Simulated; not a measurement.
**Exchange couplings of KTiS2 (R3m)**

The geometry is a structure from the Materials Project, held fixed and not relaxed.

Functional, mesh and filling: PBEsol, 10×10×10 k mesh, Fermi–Dirac smearing of 0.03 eV. PAW means the program on its default frozen-core files. Site moments are integrated in spheres about the atoms.

The input and its command:

```yaml
crystal:
  lattice:
    - [1.8250322218, 1.0536828445, 7.3717787097]
    - [-1.8250322218, 1.0536828445, 7.3717787097]
    - [0.0, -2.1073656891, 7.3717787097]
  atoms:
    - { symbol: K, position: [0.181669, 0.181669, 0.181669] }
    - { symbol: Ti, position: [0.013199, 0.013199, 0.013199], spin: 0.7 }
    - { symbol: S, position: [0.617812, 0.617812, 0.617812] }
    - { symbol: S, position: [0.409321, 0.409321, 0.409321] }
magnetization:
  spin_polarized: true
kpoints:
  mp_grid: { grid: [10, 10, 10] }
  band_path:
    path:
      - [0.0, 0.0, 0.0]
      - [-0.5, -0.5, -0.5]
      - [-0.5, -0.1802868822, -0.8197131178]
      - [-0.1802868822, 0.1802868822, -0.5]
      - [0.0, 0.0, -0.5]
      - [0.0, 0.0, 0.0]
      - [0.0, 0.3401434411, -0.3401434411]
      - [-0.3401434411, 0.0, -0.6598565589]
      - [-0.5, 0.0, -0.5]
    npoints: 8
scf:
  occupations: { method: fermi_dirac, width: 0.03 }
  lower_state_search: "off"
hamiltonian:
  xc: pbesol
  pseudopotentials: { kind: paw }
output:
  eigenvalues: false
  eigenstates:
    nscf_kmesh: { grid: [10, 10, 10] }
    top_band: c53
    exchange_couplings: { magnetic: [{ species: Ti }] }
```

Command: `dft run input.yaml --threads 2 --pin off --max-ram 6144MiB --backend cpu --events-out ev --progress --plain --runs-dir out`

Site moments (μB): K1 0.01, Ti2 0.69, S3 -0.01, S4 -0.01. Cell moment 0.92 μB.

Couplings come from the force theorem (directions of the magnetic atoms constrained, all else relaxed) on a 10×10×10 mesh, with E = −Σ J e_i·e_j over ordered pairs of unit vectors, so positive J favours parallel moments.

```csv
pair,count,J PAW (meV)
Ti2–Ti at 3.65 Å,6,+10.18
Ti2–Ti at 6.32 Å,6,-3.23
Ti2–Ti at 7.30 Å,6,-0.24
Ti2–Ti at 7.67 Å,6,+0.06
Ti2–Ti at 8.49 Å,6,+0.05
Ti2–Ti at 9.24 Å,12,-0.03
Ti2–Ti at 9.66 Å,12,-0.11
Ti2–Ti at 10.59 Å,12,+0.03
Ti2–Ti at 10.95 Å,6,-1.55
Ti2–Ti at 11.20 Å,6,-0.04
Ti2–Ti at 11.78 Å,12,0.00
Ti2–Ti at 12.64 Å,6,+0.13
Ti2–Ti at 12.86 Å,6,+0.08
Ti2–Ti at 13.16 Å,12,+0.72
Ti2–Ti at 13.37 Å,12,-0.02
Ti2–Ti at 13.86 Å,12,0.00
```

The program reports that this state isn't the lowest of its own couplings. The gain of the softest rotation is smaller than what its band sum leaves out of a whole turn, though, so more bands could change its sign.

The couplings come from one mesh, and their convergence in k wasn't tested.

They shouldn't be read as transferable Heisenberg parameters: they are taken about a state that they themselves reject, with itinerant moments.

The PAW files were made with PBE; the program remakes their cores once for the run's functional and then keeps them frozen. The runs typed with the search for lower states off end where their start leads. None of this fixes the real material's magnetic order: only patterns that fit the cell were computed, at zero temperature, with a functional that can overstate moments.

The run behind this (4 atoms in its input) took 12 min of wall time on 2 threads of Arm Neoverse V2, with a peak memory of 2.4 GiB. The host was shared, and the program was a development build.
